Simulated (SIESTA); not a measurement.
Crystal: CaF2.

```
CELL_PARAMETERS angstrom
3.74957 0.00000 0.00000
0.00000 3.74957 0.00000
0.00000 0.00000 3.02289
ATOMIC_POSITIONS crystal
Ca 0.00000 0.00000 0.50000
F 0.50000 0.00000 0.00000
F 0.00000 0.50000 0.00000
```

The cell comes from a database or a generator and needn't be the stable form of this composition.

Base run:

| Item | Value |
| --- | --- |
| Program | SIESTA 5.4.2 |
| Functional | LDA |
| Potentials or basis | PseudoDojo 0.4 standard (LDA files) |
| Basis | DZP (energy shift 0.003 Ry; two zetas on semicore shells; d shell added on Ca) |
| Grid cutoff | 800 Ry |
| Energy shift | 0.003 Ry |
| k mesh | 7 × 7 × 9 |
| Occupations | fermi-dirac, width 0.05 eV |
| Spin | no spin polarisation |

Its results: band gap on the k mesh 4.82 eV, indirect (least direct gap 5.39 eV); pressure -8.6 GPa.

The run is repeated on the same cell with these changes: functional from LDA to PBEsol; potentials or basis from PseudoDojo 0.4 standard (LDA files) to PseudoDojo 0.4 standard (PBEsol files). What comes out?

Band gap on the k mesh 4.96 eV, indirect (least direct gap 5.53 eV); pressure -4.3 GPa.

Caveats: the basis of atomic orbitals isn't converged, which shifts pressures, moduli and gaps.

A k mesh can miss the band edges.

Not every run made on this cell is shown here.

Wall time of the runs with 3 atoms in the input: LDA band structure, 65 s; PBEsol band structure, 72 s. They ran on one thread of Intel Xeon Platinum 8259CL (Skylake/Cascade Lake). Launch command: `siesta < CaF2.fdf > CaF2.out 2>&1`. The times give a sense of scale, and aren't a controlled comparison. The hosts were shared with other jobs, which can slow a run.
